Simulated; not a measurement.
**YSi2Ni2: do energies and stresses tell the same story?**

All numbers below come from DFT PBE, scalar-relativistic, plane waves, PAW.

Settings: cutoff 420 eV, Γ-centred mesh 12×12×12 on the computed 5-atom cell, Gaussian smearing of 0.10 eV; no spin polarisation.

Relaxed cell: I4/mmm, a = 3.970 Å, b = 3.970 Å, c = 9.549 Å, α = 90.00°, β = 90.00°, γ = 90.00°, 5 atoms in the primitive cell. Whether it is the stable form of this composition wasn't checked.

Energies at zero smearing and pressures from the stress tensor, at volumes with shape and atoms relaxed:
| V (Å³/atom) | E − E(first) (meV/atom) | P (GPa) |
| --- | --- | --- |
| 13.244 | 0.00 | 23.00 |
| 13.695 | -54.34 | 15.78 |
| 14.147 | -89.90 | 9.64 |
| 14.598 | -109.51 | 4.43 |
| 15.050 | -115.56 | 0.00 |
| 15.501 | -110.11 | -3.76 |
| 15.953 | -94.90 | -6.95 |
| 16.555 | -61.98 | -10.44 |

Question: Check P = −dE/dV between neighbouring volumes, and get the bulk modulus from the pressures alone.

Answer: With 1 eV/Å³ = 160.2 GPa:
```csv
middle V (Å³/atom),−ΔE/ΔV (GPa),mean P (GPa)
13.470,19.284,19.388
13.921,12.619,12.711
14.373,6.957,7.036
14.824,2.149,2.215
15.276,-1.933,-1.880
15.727,-5.399,-5.355
16.254,-8.763,-8.694
```

The two differ by 0.10 GPa at most. The mean of two end pressures misses the average over a step by about ΔV² P″/12, up to 0.10 GPa here; with that taken off 0.01 GPa remains. Around V = 15.050 Å³/atom, the two neighbours give B = −V ΔP/ΔV = 15.050 × 8.19 / 0.903 = 136.5 GPa, against B0 = 135.6 GPa from the Birch–Murnaghan fit of the energies.

Spin polarisation was left out, and a magnetic state may lie lower.

A ferromagnetic start lost its moments in a first run, so spin was left out; other magnetic orders weren't tried.

Wall-clock times with 5 atoms in the input, where recorded: PBE fixed-volume relaxation (7 runs), 84 s to 1.9 min each on one thread (processor not recorded); PBE single point, 2.9 min on one thread of Arm Neoverse V1; PBE cell relaxation, 3.6 min on one thread of Arm Neoverse V1. Launch command of the longest: `dft run input.yaml --threads 1 --pin off --max-ram 2560MiB --backend cpu --events-out ev --progress --plain --runs-dir out`. This isn't a like-for-like benchmark. Some hosts were shared, and the program was a development build.
